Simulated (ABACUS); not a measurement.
# KCrO2 (R-3m) in ABACUS: reference runs

Aim: a first look at KCrO2 with PBE, on the cell as given and on a disturbed one.

All numbers are computed with ABACUS 3.10.1; they aren't measurements. Logs are shortened: lines on timing, memory, paths and dates and some standing lists are left out, and cuts for length are marked.

### 1 The structure

Symmetry: R-3m, No. 166, trigonal system. The conventional cell has a = 3.044 Å, b = 3.044 Å, c = 17.892 Å, α = 90.00°, β = 90.00°, γ = 120.00°. Cr (site symmetry -3m) has 6 O at 2.04 Å as nearest neighbours. K (site symmetry -3m) has 6 O at 2.63 Å as nearest neighbours. Around O (site symmetry 3m) lie 3 Cr at 2.04 Å.

### 2 Single point, PBE, collinear spin, ferromagnetic start

The input, INPUT:

```
INPUT_PARAMETERS
suffix              KCrO2
calculation         scf
basis_type          pw
pseudo_dir          ./
symmetry            1
dft_functional      pbe
ecutwfc             95
pseudo_rcut         10
nspin               2
nbands              24
ks_solver           dav
smearing_method     fd
smearing_sigma      0.00367493
scf_thr             1e-08
scf_nmax            100
mixing_type         broyden
mixing_beta         0.4
cal_force           1
cal_stress          1
kpar                4
```

The input, STRU:

```
ATOMIC_SPECIES
Cr 51.9961 Cr.upf
K 39.0983 K.upf
O 15.9990 O.upf

LATTICE_CONSTANT
1.8897261246

LATTICE_VECTORS
1.5221250000 0.8787992785 5.9640666667
-1.5221250000 0.8787992785 5.9640666667
0.0000000000 -1.7575985570 5.9640666667

ATOMIC_POSITIONS
Direct

Cr
0.0
1
0.5000000000 0.5000000000 0.5000000000 1 1 1 mag 3

K
0.0
1
0.0000000000 0.0000000000 0.0000000000 1 1 1 mag 0

O
0.0
2
0.7759000000 0.7759000000 0.7759000000 1 1 1 mag 0
0.2241000000 0.2241000000 0.2241000000 1 1 1 mag 0
```

The input, KPT:

```
K_POINTS
0
Gamma
10 10 10 0 0 0
```

Potentials or basis: PseudoDojo NC SR 0.4.1 PBE standard, plane waves.

Command:

```console
$ OMP_NUM_THREADS=1 mpirun -np 4 abacus > log
```

running log:

```text
ABACUS v3.10.1

               Atomic-orbital Based Ab-initio Computation at UStc

 ------------------------------------------------------------------------------------

 READING GENERAL INFORMATION
                           global_out_dir = OUT.KCrO2/
                           global_in_card = INPUT
                               pseudo_dir = ./
                              orbital_dir =
                                    DSIZE = 4
                                    GSIZE = 1

 READING UNITCELL INFORMATION
                                    ntype = 3
                  lattice constant (Bohr) = 1.88973
              lattice constant (Angstrom) = 1

 READING ATOM TYPE 1
                               atom label = Cr
                      L=0, number of zeta = 1
                      L=1, number of zeta = 1
                      L=2, number of zeta = 1
             number of atom for this type = 1
               magnetization of element 1 = 3

 READING ATOM TYPE 2
                               atom label = K
                      L=0, number of zeta = 1
                      L=1, number of zeta = 1
                      L=2, number of zeta = 1
             number of atom for this type = 1
               magnetization of element 2 = 0

 READING ATOM TYPE 3
                               atom label = O
                      L=0, number of zeta = 1
                      L=1, number of zeta = 1
                      L=2, number of zeta = 1
             number of atom for this type = 2
               magnetization of element 3 = 0

                        TOTAL ATOM NUMBER = 4
DIRECT COORDINATES
    atom                   x                   y                   z     mag                  vx                  vy                  vz
taud_Cr1            0.5000000000        0.5000000000        0.5000000000  3.0000        0.0000000000        0.0000000000        0.0000000000
taud_K1            0.0000000000        0.0000000000        0.0000000000  0.0000        0.0000000000        0.0000000000        0.0000000000
taud_O1            0.7759000000        0.7759000000        0.7759000000  0.0000        0.0000000000        0.0000000000        0.0000000000
taud_O2            0.2241000000        0.2241000000        0.2241000000  0.0000        0.0000000000        0.0000000000        0.0000000000

                          Volume (Bohr^3) = 323.021
                             Volume (A^3) = 47.8667

 Lattice vectors: (Cartesian coordinate: in unit of a_0)
             +1.52212           +0.878799            +5.96407
             -1.52212           +0.878799            +5.96407
                   +0             -1.7576            +5.96407
 Reciprocal vectors: (Cartesian coordinate: in unit of 2 pi/a_0)
            +0.328488           +0.189653          +0.0558903
            -0.328488           +0.189653          +0.0558903
                   +0           -0.379305          +0.0558903
 The esolver type has been set to : ksdft_pw

                PAO radial cut off (Bohr) = 10

 Read in pseudopotential file is Cr.upf
                     pseudopotential type = NC
          exchange-correlation functional = PBE
                 nonlocal core correction = 1
                        valence electrons = 14
                                     lmax = 2
                           number of zeta = 4
                     number of projectors = 6
                           L of projector = 0
                           L of projector = 0
                           L of projector = 1
                           L of projector = 1
                           L of projector = 2
                           L of projector = 2
                PAO radial cut off (Bohr) = 10

 Read in pseudopotential file is K.upf
                     pseudopotential type = NC
          exchange-correlation functional = PBE
                 nonlocal core correction = 1
                        valence electrons = 9
                                     lmax = 2
                           number of zeta = 3
                     number of projectors = 6
                           L of projector = 0
                           L of projector = 0
                           L of projector = 1
                           L of projector = 1
                           L of projector = 2
                           L of projector = 2
                PAO radial cut off (Bohr) = 10

 Read in pseudopotential file is O.upf
                     pseudopotential type = NC
          exchange-correlation functional = PBE
                 nonlocal core correction = 1
                        valence electrons = 6
                                     lmax = 2
                           number of zeta = 2
                     number of projectors = 5
                           L of projector = 0
                           L of projector = 0
                           L of projector = 1
                           L of projector = 1
                           L of projector = 2
     initial pseudo atomic orbital number = 23
 The readin total magnetization is 3

 SETUP THE ELECTRONS NUMBER
            electron number of element Cr = 14
      total electron number of element Cr = 14
             electron number of element K = 9
       total electron number of element K = 9
             electron number of element O = 6
       total electron number of element O = 12
            AUTOSET number of electrons:  = 35
                           occupied bands = 18
                                   NBANDS = 24
                                   NLOCAL = 36

%%%%%%%%%%%%%%%%%%%%%%%%%%%%%%%%%%%%%%%%%%%%%%%%%%%%%%%%%%%%%%%%%%%%%%%%%%%%%%%%%%%%%%%%%%%%%%%%%%%%%%%%%%
 Warning: the number of valence electrons in pseudopotential > 6 for Cr: [Ar] 3d5 4s1
 Warning: the number of valence electrons in pseudopotential > 1 for K: [Ar] 4s1
[... 45 lines left out ...]
                           GAMMA (DEGREE) = 28.3408

 The lattice vectors have been changed (STRU_SIMPLE.cif)

(for optimal symmetric configuration:)
                             BRAVAIS TYPE = 7
                     BRAVAIS LATTICE NAME = 07. Rhombohedral (Trigonal) cell
                                    ibrav = 7
                                    IBRAV = 7
                                  BRAVAIS = TRIGONAL (RHOMBOEDRIC) CELL
                       LATTICE CONSTANT A = 6.21766
                               COS(ALPHA) = 0.880139
Original cell was already a primitive cell.
                        ROTATION MATRICES = 12
              PURE POINT GROUP OPERATIONS = 12
                   SPACE GROUP OPERATIONS = 12
                                       C2 = 3
                                       C3 = 2
                                       C4 = 0
                                       C6 = 0
                                       S1 = 3
                                       S3 = 0
                                       S4 = 0
                                       S6 = 2
                              POINT GROUP = D_3d
                                       C2 = 3
                                       C3 = 2
                                       C4 = 0
                                       C6 = 0
                                       S1 = 3
                                       S3 = 0
                                       S4 = 0
                                       S6 = 2
               POINT GROUP IN SPACE GROUP = D_3d

 SETUP K-POINTS
                                    nspin = 2
                   Input type of k points = Monkhorst-Pack(Gamma)
                                   nkstot = 1000
                       right hand lattice = 1
(for reciprocal lattice: )
                             BRAVAIS TYPE = 7
                     BRAVAIS LATTICE NAME = 07. Rhombohedral (Trigonal) cell
                                    ibrav = 7
                       right hand lattice = 1
(for k-lattice: )
                             BRAVAIS TYPE = 7
                     BRAVAIS LATTICE NAME = 07. Rhombohedral (Trigonal) cell
                                    ibrav = 7
                       right hand lattice = 1
                        ROTATION MATRICES = 12
                               nkstot_ibz = 116
K-POINTS REDUCTION ACCORDING TO SYMMETRY
     IBZ    DIRECT_X    DIRECT_Y    DIRECT_Z  WEIGHT  ibz2bz
       1  0.00000000  0.00000000  0.00000000  0.0010       0
       2  0.10000000  0.00000000  0.00000000  0.0060       1
       3  0.20000000  0.00000000  0.00000000  0.0060       2
       4  0.30000000  0.00000000  0.00000000  0.0060       3
       5  0.40000000  0.00000000  0.00000000  0.0060       4
       6  0.50000000  0.00000000  0.00000000  0.0030       5
[... 22 lines left out ...]
      29  0.50000000  0.40000000  0.00000000  0.0120      45
      30 -0.40000000  0.40000000  0.00000000  0.0060      46
[... 86 further k points ...]

                               nkstot now = 116
[... K-POINTS DIRECT COORDINATES: 116 rows ...]

           k-point number in this process = 29
       minimum distributed K point number = 29
[... stars of the k points ...]
                             nks(nspin=2) = 58
                          nkstot(nspin=2) = 232

[... K-POINTS CARTESIAN COORDINATES: 58 rows ...]

[... K-POINTS DIRECT COORDINATES: 58 rows ...]

 SETUP PLANE WAVES FOR WAVE FUNCTIONS
     energy cutoff for wavefunc (unit:Ry) = 95
              fft grid for wave functions = [ 75, 75, 75 ]
                    number of plane waves = 6331
                         number of sticks = 575

 PARALLEL PW FOR WAVE FUNCTIONS
     PROC   COLUMNS(POT)             PW
        1            575           6331
 --------------- sum -------------------
        1            575           6331

 SETUP NONLOCAL PSEUDOPOTENTIALS IN PLANE WAVE BASIS
 Cr non-local projectors:
 projector 1 L=0
 projector 2 L=0
 projector 3 L=1
 projector 4 L=1
 projector 5 L=2
 projector 6 L=2
 K non-local projectors:
 projector 1 L=0
 projector 2 L=0
 projector 3 L=1
 projector 4 L=1
 projector 5 L=2
 projector 6 L=2
 O non-local projectors:
 projector 1 L=0
 projector 2 L=0
 projector 3 L=1
 projector 4 L=1
 projector 5 L=2
      TOTAL NUMBER OF NONLOCAL PROJECTORS = 62

 Init Non-Local PseudoPotential table :
 Init Non-Local-Pseudopotential done.

                                     npwx = 5073

 Make real space PAO into reciprocal space.
       max mesh points in Pseudopotential = 1001
     dq(describe PAO in reciprocal space) = 0.01
                                    max q = 1174

 number of pseudo atomic orbitals for Cr is 4
WARNING: norm of atomic wavefunction # 3 of atomic type Cr is 0.999954, renormalized
WARNING: norm of atomic wavefunction # 4 of atomic type Cr is 0.999517, renormalized

 number of pseudo atomic orbitals for K is 3
WARNING: norm of atomic wavefunction # 3 of atomic type K is 0.990334, renormalized

 number of pseudo atomic orbitals for O is 2

 -------------------------------------------
 SELF-CONSISTENT
 -------------------------------------------

                                 init_chg = atomic

 PW ALGORITHM --------------- ION=   1  ELEC=   1--------------------------------

          total magnetism (Bohr mag/cell) = 2.8221
       absolute magnetism (Bohr mag/cell) = 2.828
                        nelec for spin up = 18.9111
                      nelec for spin down = 16.0889
[... 161 lines left out ...]
 Density error is 3.90606886139e-09
                          Error Threshold = 1.06485863577e-10
----------------------------------------------------------
     Energy           Rydberg                 eV
----------------------------------------------------------
 E_KohnSham     -304.4758326799      -4142.6062277408
 E_KS(sigma->0) -304.4758326783      -4142.6062277189
 E_Harris       -304.4756750280      -4142.6040827774
 E_band         -20.2179065736       -275.0787310331
 E_one_elec     -139.1127450717      -1892.7259973966
 E_Hartree      88.3443407722        1201.9864205555
 E_xc           -56.2290381453       -765.0353118349
 E_Ewald        -197.4783902319      -2686.8313390210
 E_entropy(-TS) -0.0000000032        -0.0000000438
 E_descf        0.0000000000         0.0000000000
 E_exx          0.0000000000         0.0000000000
 E_Fermi        0.8878550236         12.0798873187
----------------------------------------------------------

 charge density convergence is achieved
 final etot is -4142.6062277 eV
 EFERMI = 12.079887319 eV

 STATE ENERGY(eV) AND OCCUPATIONS    NSPIN == 2
SPIN UP :
 1/29 kpoint (Cartesian) = 0.0000 0.0000 0.0000 (5051 pws)
       1       -61.5252     0.00100000
       2       -32.9303     0.00100000
       3       -32.8508     0.00100000
       4       -32.8508     0.00100000
       5       -19.7807     0.00100000
       6       -7.82067     0.00100000
[... 146 lines left out ...]
      23        17.4048    1.68243e-49
      24        19.7740    4.43055e-70

[... levels at 52 further k points ...]

------------------------------------------------------------------------------------------
 TOTAL-FORCE (eV/Angstrom)
------------------------------------------------------------------------------------------
                       Cr1         0.0000000000         0.0000000000         0.0000000000
                        K1         0.0000000000         0.0000000000         0.0000000000
                        O1         0.0000000000         0.0000000000         0.1592874793
                        O2         0.0000000000         0.0000000000        -0.1592874793
------------------------------------------------------------------------------------------

----------------------------------------------------------------
 TOTAL-STRESS (KBAR)
----------------------------------------------------------------
        48.8236341623        -0.0000000000        -0.0000000000
        -0.0000000000        48.8236341612         0.0000000000
         0.0000000000        -0.0000000000         8.8780281046
----------------------------------------------------------------
 TOTAL-PRESSURE: 35.508432 KBAR

 --------------------------------------------
 !FINAL_ETOT_IS -4142.6062277408218506 eV
 --------------------------------------------
```

It took 4.6 min on 4 MPI ranks of AMD EPYC 9R45 (Zen 5), shared host; peak memory 1.4 GiB.

What came out:

```yaml
Free_energy: -4142.6062 eV
Pressure: 3.6 GPa
Largest_force: 0.159 eV/Å
Band_gap_on_the_k_mesh: 1.40 eV, indirect (least direct gap 1.67 eV)
Net_moment: 3.00 μB per cell
Absolute_moment: 3.09 μB per cell
```

Forces on the atoms (eV/Å):
```
Cr   0.000  0.000  0.000
K    0.000  0.000  0.000
O    0.000  0.000  0.159
O    0.000  0.000 -0.159
```

Levels at points of the mesh, in eV from the valence-band top:
Spin up:
```tsv
k point	band 17	band 18	band 19	band 20	band 21	band 22
(0.00, 0.00, 0.00)	-1.14	-1.14	-0.16	2.64	2.64	2.84
(0.50, 0.00, 0.00)	-1.06	-0.49	-0.26	2.35	2.70	3.29
(0.50, 0.50, 0.00)	-1.22	-0.49	-0.28	2.13	2.61	3.56
(0.50, 0.50, 0.50)	-1.13	-1.13	-0.09	2.75	2.75	3.31
```
Spin down:
```
           k point  band 13  band 14  band 15  band 16  band 17  band 18  band 19  band 20
(0.00, 0.00, 0.00)    -4.50    -2.36    -2.25    -2.25     2.26     2.26     2.77     3.10
(0.50, 0.00, 0.00)    -4.01    -3.49    -3.38    -3.37     1.89     3.16     3.17     3.34
(0.50, 0.50, 0.00)    -4.11    -4.00    -3.25    -2.85     1.40     3.14     3.15     3.62
(0.50, 0.50, 0.50)    -4.46    -3.14    -2.33    -2.33     2.28     2.28     2.95     3.35
```

Caveat: a cell with one magnetic atom can't hold antiferromagnetic order, which such compounds often take. A k mesh can miss the band edges.

### 3 Single point, PBE, collinear spin, ferromagnetic start (atoms moved at random, drawn with an rms of 0.05 Å)

INPUT is that of step 2.

The input, STRU:

```
ATOMIC_SPECIES
Cr 51.9961 Cr.upf
K 39.0983 K.upf
O 15.9990 O.upf

LATTICE_CONSTANT
1.8897261246

LATTICE_VECTORS
1.5221250000 0.8787992785 5.9640666667
-1.5221250000 0.8787992785 5.9640666667
0.0000000000 -1.7575985570 5.9640666667

ATOMIC_POSITIONS
Direct

Cr
0.0
1
0.4917430000 0.5123710000 0.4930330000 1 1 1 mag 3

K
0.0
1
-0.0060380000 0.0197410000 -0.0119310000 1 1 1 mag 0

O
0.0
2
0.7612410000 0.7742010000 0.7934310000 1 1 1 mag 0
0.2170610000 0.2133690000 0.2420020000 1 1 1 mag 0
```

KPT is that of step 2.

Potentials or basis: PseudoDojo NC SR 0.4.1 PBE standard, plane waves.

Command:

```console
$ OMP_NUM_THREADS=1 mpirun -np 4 abacus > log
```

running log:

```text
ABACUS v3.10.1

               Atomic-orbital Based Ab-initio Computation at UStc

 ------------------------------------------------------------------------------------

 READING GENERAL INFORMATION
                           global_out_dir = OUT.KCrO2/
                           global_in_card = INPUT
                               pseudo_dir = ./
                              orbital_dir =
                                    DSIZE = 4
                                    GSIZE = 1

 READING UNITCELL INFORMATION
                                    ntype = 3
                  lattice constant (Bohr) = 1.88973
              lattice constant (Angstrom) = 1

 READING ATOM TYPE 1
                               atom label = Cr
[... 490 lines left out ...]
       2       -32.9086     0.00100000
       3       -32.8315     0.00100000
       4       -32.8261     0.00100000
       5       -19.7932     0.00100000
       6       -7.83542     0.00100000
[... 146 lines left out ...]
      23        17.4004    1.22077e-49
      24        19.7979    1.82895e-70

[... levels at 246 further k points ...]

------------------------------------------------------------------------------------------
 TOTAL-FORCE (eV/Angstrom)
------------------------------------------------------------------------------------------
                       Cr1         0.2851120192        -0.7184540985         0.4667304427
                        K1         0.0603437360        -0.1587782554        -0.1318787941
                        O1        -0.0373841685         0.4779254861        -0.0978000415
                        O2        -0.3080715867         0.3993068677        -0.2370516070
------------------------------------------------------------------------------------------

----------------------------------------------------------------
 TOTAL-STRESS (KBAR)
----------------------------------------------------------------
        51.9647665864        -1.5670758849        -8.1291030860
        -1.5670758848        56.6037674450        -3.0590821025
        -8.1291030860        -3.0590821025        14.9291750104
----------------------------------------------------------------
 TOTAL-PRESSURE: 41.165903 KBAR

 --------------------------------------------
 !FINAL_ETOT_IS -4142.5672336624938907 eV
 --------------------------------------------
```

Wall time 14 min (4 MPI ranks of AMD EPYC 9R45 (Zen 5), shared host); peak memory 3 GiB.

What came out:

| Property | Result |
| --- | --- |
| Free energy | -4142.5672 eV |
| Pressure | 4.1 GPa |
| Largest force | 0.903 eV/Å |
| Band gap on the k mesh | 1.38 eV, indirect (least direct gap 1.67 eV) |
| Net moment | 3.00 μB per cell |
| Absolute moment | 3.09 μB per cell |

Forces in eV/Å, atoms in the order of the input:
```
Cr   0.285 -0.718  0.467
K    0.060 -0.159 -0.132
O   -0.037  0.478 -0.098
O   -0.308  0.399 -0.237
```

Stress tensor (GPa, compression positive):
```
 5.20 -0.16 -0.81
-0.16  5.66 -0.31
-0.81 -0.31  1.49
```

Caveat: a cell with one magnetic atom can't hold antiferromagnetic order, which such compounds often take. A k mesh can miss the band edges.
